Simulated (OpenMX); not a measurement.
Set up this calculation in OpenMX 3.8.5, as the native input.

```yaml
Task: single point
Functional: PBE
Potentials_or_basis: OpenMX 2013 PBE set, Ni6.0H-s2p2d1, Ti7.0-s2p2d1, grid cutoff 700 Ry
k_mesh: 7 × 7 × 7
Occupations: fermi-dirac, width 0.05 eV
Spin: collinear spin, ferromagnetic start
Starting_moments: "[1.0, 1.0] μB"
Mixing_scheme: rmm-diisk
SCF_threshold: 1e-08 Ha
Solver: band
Max_SCF_cycles: 160
```

Crystal: TiNi.

```xyz
2
Lattice="2.9881 0.0000 0.0000 0.0000 2.9881 0.0000 0.0000 0.0000 2.9881" Properties=species:S:1:pos:R:3 pbc="T T T"
Ni    0.0000    0.0000    0.0000
Ti    1.5440    1.4940    1.4940
```

The cell comes from a database or a generator and needn't be the stable form of this composition.

The cell isn't the ideal one: atom 2 moved by [0.05, 0.0, 0.0] A.

The input as run:

TiNi.dat

```
System.CurrrentDirectory             ./
System.Name                          TiNi
DATA.PATH                            ./DFT_DATA13
level.of.stdout                      1
level.of.fileout                     1
Species.Number                       2
<Definition.of.Atomic.Species
  Ni  Ni6.0H-s2p2d1          Ni_PBE13H
  Ti  Ti7.0-s2p2d1           Ti_PBE13
Definition.of.Atomic.Species>

Atoms.Number                         2
Atoms.SpeciesAndCoordinates.Unit     FRAC
<Atoms.SpeciesAndCoordinates
    1  Ni    0.0000000000    0.0000000000    0.0000000000   9.500  8.500
    2  Ti    0.5167332307    0.5000000000    0.5000000000   6.500  5.500
Atoms.SpeciesAndCoordinates>

Atoms.UnitVectors.Unit               Ang
<Atoms.UnitVectors
     2.9880661300    0.0000000000    0.0000000000
     0.0000000000    2.9880661300    0.0000000000
     0.0000000000    0.0000000000    2.9880661300
Atoms.UnitVectors>

scf.XcType                           GGA-PBE
scf.SpinPolarization                 on
scf.ElectronicTemperature            580.226
scf.energycutoff                     700.0
scf.maxIter                          160
scf.EigenvalueSolver                 band
scf.Kgrid                            7 7 7
scf.Mixing.Type                      rmm-diisk
scf.Init.Mixing.Weight               0.01
scf.Min.Mixing.Weight                0.001
scf.Max.Mixing.Weight                0.2
scf.Mixing.History                   40
scf.Mixing.StartPulay                15
scf.criterion                        1.0e-8
MD.Type                              nomd
scf.fixed.grid                       0.000000000000 0.000000000000 0.000000000000
```

Potentials or basis: OpenMX 2013 PBE set, Ni6.0H-s2p2d1, Ti7.0-s2p2d1, grid cutoff 700 Ry.

Command:

```sh
$ openmx TiNi.dat -nt 1 > TiNi.std
```

Results of the run:

* Largest force: 0.258 eV/Å
* Band gap on the k mesh: none (metal or under the smearing width)
* Net moment: 0.00 μB per cell
* Mulliken charges: Ni -0.12; Ti +0.12 e

Caveat: Mulliken charges move with the basis; the basis of atomic orbitals isn't converged, which shifts pressures, moduli and gaps.

Run time: 3.3 min on 1 thread of Arm Neoverse V2 (shared host), peak memory 1.3 GiB.
